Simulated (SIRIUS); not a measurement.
Runs of SIRIUS 7.10.0 on Ti3AlC. The structure is cubic, space group Pm-3m (No. 221). Conventional cell: a = 4.170 Å, b = 4.170 Å, c = 4.170 Å, α = 90.00°, β = 90.00°, γ = 90.00°. Ti (site symmetry 4/mmm) is surrounded by 2 C at 2.08 Å. Around Al (site symmetry m-3m) lie 12 Ti at 2.95 Å. C (site symmetry m-3m) has 6 Ti at 2.08 Å as nearest neighbours. The cell comes from a database or a generator and needn't be the stable form of this composition.

```tsv
level	potentials or basis	cutoff (eV)	radial cutoff for the potentials' integrals	gap on the mesh (eV)	pressure (GPa)
AM05	PseudoDojo 0.4.1 PBE standard (scalar relativistic)	1152	6.5 bohr	none	(b)
PBE	PseudoDojo 0.4.1 PBE standard (scalar relativistic)	1152	6.5 bohr	none	1.0
PBE	SG15 1.2 PBE (norm-conserving)	1152	6.5 bohr	none	1.1
PBEsol	PseudoDojo 0.4.1 PBE standard (scalar relativistic)	1152	6.5 bohr	none	-3.1
LDA	PseudoDojo 0.4.1 PBE standard (scalar relativistic)	1152	6.5 bohr	none	-6.0
PBE	SPMS 1.0 PBE (norm-conserving)	1152	6.5 bohr	none	1.1
PBE	SSSP 1.3.0 PBE efficiency	828	-	none	1.0
HCTH407	PseudoDojo 0.4.1 PBE standard (scalar relativistic)	1152	6.5 bohr	none	(a)
BLYP	PseudoDojo 0.4.1 PBE standard (scalar relativistic)	1152	6.5 bohr	none	6.1
PBE	in-house norm-conserving set, PBE (scalar relativistic)	1177	6.5 bohr	none	1.0
PW91	PseudoDojo 0.4.1 PBE standard (scalar relativistic)	1152	6.5 bohr	none	1.0
```

Alike in all rows: task single point; no spin polarisation; cell as given; k mesh 5 × 5 × 5; smearing fermi-dirac 0.05 eV.

Estimate the missing entries.

(a) -3.9; (b) -3.5.

Caveats: the potentials were made for another functional, which shifts forces and pressure (some runs).

A gap of «none» marks a metal or a gap under the smearing width.

The runs don't all hold the same shells in valence.

Wall time of the runs with 5 atoms in the input: BLYP single point, 66 s; PW91 single point, 69 s; AM05 single point, 69 s; LDA single point, 70 s; PBEsol single point, 71 s; HCTH407 single point, 77 s; PBE single point (5 runs), 80 s to 1.7 min each. They ran on one thread of Arm Neoverse V1 or Arm Neoverse V2. The times give a sense of scale, and aren't a controlled comparison. The hosts were shared with other jobs, which can slow a run.
